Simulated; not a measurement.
CdHgSe2 under changes of volume

One of the cells (29.328 Å³/atom); the others are scaled copies at fixed shape and fractional positions:

```xyz
4
Lattice="4.3642 0.0000 0.0000 0.0000 4.3642 0.0000 0.0000 0.0000 6.1592" Properties=species:S:1:pos:R:3 pbc="T T T"
Hg    0.0000    0.0000    0.0000
Cd    2.1821    2.1821    3.0796
Se    2.1821    0.0000    4.6009
Se    0.0000    2.1821    1.5583
```

The cell comes from a database or a generator and needn't be the stable form of this composition.

- Program: an electronic-structure code
- Functional: PBE
- Potentials or basis: built-in PAW
- Cutoff: 420 eV (not typed: the program's choice for these potentials)
- k mesh: 6 × 6 × 5
- Occupations: fermi-dirac, width 0.05 eV
- Spin: no spin polarisation

| volume (Å³/atom) | energy over the lowest point (meV/atom) | pressure (GPa) | largest force (eV/Å) |
| --- | --- | --- | --- |
| 27.568 | 37.26 | 5.0 | 0.026 |
| 28.155 | 21.51 | 3.6 | 0.022 |
| 28.741 | 10.39 | 2.5 | 0.018 |
| 29.328 | 3.38 | 1.4 | 0.015 |
| 29.915 | 0.05 | 0.4 | 0.014 |
| 30.501 | 0.00 | -0.4 | 0.013 |
| 31.088 | ? | ? | ? |

Question: What does the run at 31.088 Å³/atom give?

Answer: Energy over the lowest point 2.88 meV/atom; pressure -1.2 GPa; largest force 0.013 eV/Å.

Worked out: A Birch-Murnaghan fit of order 3 (a polynomial in V^(-2/3)) to the other rows has its minimum at 30.21 Å³/atom with B0 = V·E''(V) = 44 GPa and B' = 4.8 at fixed shape and positions, which overstates the stiffness. It gives 2.89 meV/atom at 31.088 Å³/atom, against the run's 2.88, and -dE/dV = -1.2 GPa, against -1.2.

Energies are extrapolated to zero smearing.

Time and hardware: 7 timed runs behind this (PBE single point; inputs of 4 atoms) needed 4.5 to 6.6 s of wall time each (median 4.6 s), on 2 threads of AMD EPYC 7B13 (Zen 3). Launch command: `dft run input.yaml --threads 2 --pin off --max-ram 5120MiB --backend cpu --events-out ev --progress --plain --runs-dir out`. The hosts were shared, so the times are rough. The program was a development build.
